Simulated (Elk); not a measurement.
TlCl under changes of volume

One of the cells (28.179 Å³/atom); the others are scaled copies at fixed shape and fractional positions:

```xyz
2
Lattice="3.8340 0.0000 0.0000 0.0000 3.8340 0.0000 0.0000 0.0000 3.8340" Properties=species:S:1:pos:R:3 pbc="T T T"
Tl    0.0000    0.0000    0.0000
Cl    1.9170    1.9170    1.9170
```

* Program: Elk 11.2.3 (patched build)
* Functional: LDA
* Potentials or basis: APW+lo converged
* rgkmax: 10
* k mesh: 7 × 7 × 7
* Occupations: fermi-dirac, width 0.05 eV
* Spin: no spin polarisation

```csv
volume (Å³/atom),energy over the lowest point (meV/atom),gap on the mesh (eV)
26.488,0.00,2.28
27.052,6.80,2.31
27.615,15.50,2.33
28.179,?,?
28.743,37.60,2.38
29.306,50.58,2.40
29.870,64.65,2.42
```

Q: What does the run at 28.179 Å³/atom give?

A: Energy over the lowest point 25.84 meV/atom; gap on the mesh 2.36 eV.

Worked out: A Birch-Murnaghan fit of order 3 (a polynomial in V^(-2/3)) to the other rows has no minimum within the range. It gives 25.83 meV/atom at 28.179 Å³/atom, against the run's 25.84. A straight line through the other rows of the gap, of slope 1.16 eV per unit of ln V (its deformation potential), gives 2.35 eV, against the run's 2.36.

Energies are extrapolated to zero smearing.

Caveats: spin-orbit coupling is left out, which as a rule narrows the gap of such compounds by several tenths of an eV; an odd mesh through Γ misses points on the zone boundary, where band edges often lie.

Cost: 7 timed runs behind this (LDA equation of state; inputs of 2 atoms) needed 30 to 33 s of wall time each (median 31 s), on 2 threads of Arm Neoverse V1. Launch command: `OMP_NUM_THREADS=2 elk`. The hosts were shared with other jobs, which can slow a run.
